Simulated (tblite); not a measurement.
# How the settings of tblite move a run on BaO

Simulated with tblite 0.8.0. This is a test of settings. The cell began as a database structure and was relaxed with r2SCAN in plane waves (unnamed code). All runs are without spin polarisation.

Space group P6_3/mmc (No. 194), hexagonal; conventional cell a = 4.539 Å, c = 5.577 Å, 24.87 Å³ an atom. Ba has 5 O at 2.62–2.79 Å; O has 5 Ba at 2.62–2.79 Å.

The base run uses GFN2-xTB on a cluster of 72 atoms.

```python
import json
from ase import Atoms
from ase.build import make_supercell
from ase.units import Bohr, GPa, Hartree
from tblite.interface import Calculator

atoms = Atoms(['Ba', 'Ba', 'O', 'O'],
              cell=[[4.5387019, 0.0, 0.0], [-2.26935095, 3.93063114, 0.0], [0.0, 0.0, 5.5770764]],
              scaled_positions=[[0.666666667, 0.333333333, 0.437552748], [0.333333333, 0.666666667, 0.937552748], [0.666666667, 0.333333333, 0.937447252], [0.333333333, 0.666666667, 0.437447252]],
              pbc=True)
cluster = make_supercell(atoms, [[3, 0, 0], [0, 3, 0], [0, 0, 2]])
calc = Calculator('GFN2-xTB', cluster.numbers, cluster.positions / Bohr, lattice=cluster.cell[:] / Bohr, periodic=cluster.pbc)
calc.set('temperature', 0.02 / Hartree)
calc.set('max-iter', 150)
res = calc.singlepoint()
levels = res.get('orbital-energies') * Hartree
nv = round(res.get('orbital-occupations').sum() / 2)
cells = len(cluster) // len(atoms)
out = {'energy_per_cell': res.get('energy') * Hartree / cells, 'homo': levels[nv - 1], 'lumo': levels[nv],
       'stress': (-res.get('virial') * Hartree / cluster.get_volume() / GPa).tolist(), 'charges': res.get('charges')[:len(atoms)].tolist(), 'electrons': 2 * nv / cells}
json.dump(out, open('results.json', 'w'))
for key, value in out.items():
    print(key, value)
```

Command: `python run.py`. It took 14 s on 1 thread of Arm Neoverse N1, on a shared host, peak memory 0.12 GiB.

It converged with a gap of 0.04 eV and a pressure of -11.04 GPa (positive in compression). xTB was fitted to molecules, so gaps, charges and pressures of solids can be far off.

Each further run moved one setting: temperature (electronic temperature in eV); accuracy (scale of the thresholds); mixer-damping (damping of the charge mixer); cluster (size of the cluster in conventional cells). Changes are from the base run, which isn't itself converged in every setting; energies of another Hamiltonian, functional, basis or charge aren't compared, and those at a high electronic temperature are mostly its entropy term.

```csv
setting,how it ended,gap change (eV),energy change (meV/atom),pressure change (GPa),time (s)
temperature = 0.3,converged,0.00,-44.6,0.29,14
accuracy = 10.0,converged,0.00,0.0,0.00,14
mixer-damping = 0.1,converged,0.00,0.0,0.00,14
mixer-damping = 1.0 (poor on purpose),converged,0.00,0.0,0.00,16
cluster = 1x1x1 (poor on purpose),converged,0.06,1224.9,4.27,1.6
```

accuracy = 10.0 changes nothing that matters here. mixer-damping = 0.1 changes nothing that matters here. mixer-damping = 1.0 changes nothing that matters here.

Spin-orbit coupling is left out.
